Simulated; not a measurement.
Computed with an electronic-structure code (plane waves, PAW, 420 eV cutoff): PBE, scalar-relativistic, collinear spin, 6×6×4 k-mesh, Gaussian smearing of 0.05 eV; PAW files: the program's generated set soft_2.

The calculation on XNi4B, where X is one element, gave:

```
Space group                                           : P6/mmm (No. 191)
Conventional cell                                     : a = 5.107 Å, b = 5.107 Å, c = 7.015 Å, α = 90.00°, β = 90.00°, γ = 120.00°
Volume                                                : 13.20 Å³/atom
Band gap                                              : zero (metallic)
Density of states at the Fermi level                  : 0.49 states/(eV·atom)
Magnetic state                                        : non-magnetic
Site spin moments                                     : none
f electrons (orthogonalised atomic orbitals)          : X 0.32, 0.27
Formation energy from the elements (0 K, uncorrected) : -0.42 eV/atom
Bulk modulus (Birch–Murnaghan)                        : 141 GPa
Pressure derivative B0′                               : 4.8
```

Sites: X on 1b, X on 1a, Ni on 6i, Ni on 2c, B on 2d.

Question: Which element is X?
A. Ce
B. Pr
C. La
D. Cs

Answer: C. X is La, so the compound is LaNi4B.

The chain of runs began from a cell as deposited in COD, expanded in volume. The relaxed cell keeps the space group but stands far from the database's in volume, proportions or bond lengths, so the results may not describe the measured structure. The database's entry of this formula in the relaxed cell's space group, P6/mmm, has axes of 5.232 × 5.232 × 7.036 Å and 13.90 Å³/atom (2005), the relaxed one 5.107 × 5.107 × 7.015 Å and 13.20.

For elements this heavy, spin–orbit coupling would shift levels and gaps; it isn't included here.

Cost: 8 of the runs behind this (inputs of 12 atoms) took 45 to 61 s of wall time each (median 53 s), on 4 threads of Intel Xeon 6975P-C (Granite Rapids). Launch command: `dft run input.yaml --threads 4 --pin off --max-ram 8192MiB --backend cpu --events-out ev --progress --plain --runs-dir out`. The hosts were shared, and the program was a development build.
